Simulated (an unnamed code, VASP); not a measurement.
**Two plane-wave programs on BaO2**

```xyz
3
Lattice="-1.9008 1.9008 3.3893 1.9008 -1.9008 3.3893 1.9008 1.9008 -3.3893" Properties=species:S:1:pos:R:3 pbc="T T T"
Ba    0.0000    0.0000    0.0000
O     0.0000    0.0000    4.1302
O     0.0000    0.0000    2.6484
```

Alike in both runs: task single point; functional PBE; k mesh 10 × 10 × 10; occupations fermi-dirac, width 0.05 eV; no spin polarisation.

|  | VASP | unnamed code |
| --- | --- | --- |
| version | VASP 6.6.1 | unnamed code |
| potentials or method | VASP PAW PBE potentials, release 64 (Ba_sv, O) | unnamed-code PAW |
| plane-wave cutoff (eV) | 520 | 420 |
| valence electrons in the cell | 22 | 22 |

The unnamed code gave:

```
gap on the k mesh at the Fermi level (eV)       : 2.26
least direct gap on the mesh (eV)               : 2.26
pressure (GPa)                                  : 2.9
largest component of the traceless stress (GPa) : 0.79
rms of the force components (eV/Å)              : 0.034
```

Problem. Estimate VASP's values.

Solution. gap on the k mesh at the Fermi level (eV): 2.16; least direct gap on the mesh (eV): 2.16; pressure (GPa): 5.1; largest component of the traceless stress (GPa): 1.40; rms of the force components (eV/Å): 0.134.

Atom by atom the forces differ by 0.100 eV/Å (rms over components). The functional is the same, so the differences come from potentials, cutoffs and numerics.

Caveats: spin-orbit coupling is left out, which moves the levels of the heavy elements; the pressure holds a Pulay correction of +0.5 GPa for the finite cutoff (unnamed code). As with any semilocal functional, this PBE gap is likely too small. A k mesh can miss the band edges.

Run times:

- unnamed code: 3.2 s of wall time on 2 threads of an Arm Neoverse V1, started by `dft run input.yaml --threads 2 --pin off --max-ram 5120MiB --backend cpu --events-out ev --progress --plain --runs-dir out`.

Each run was timed once on a shared host, so it is rough. A time includes anything else that the run computed. The unnamed code was a development build.
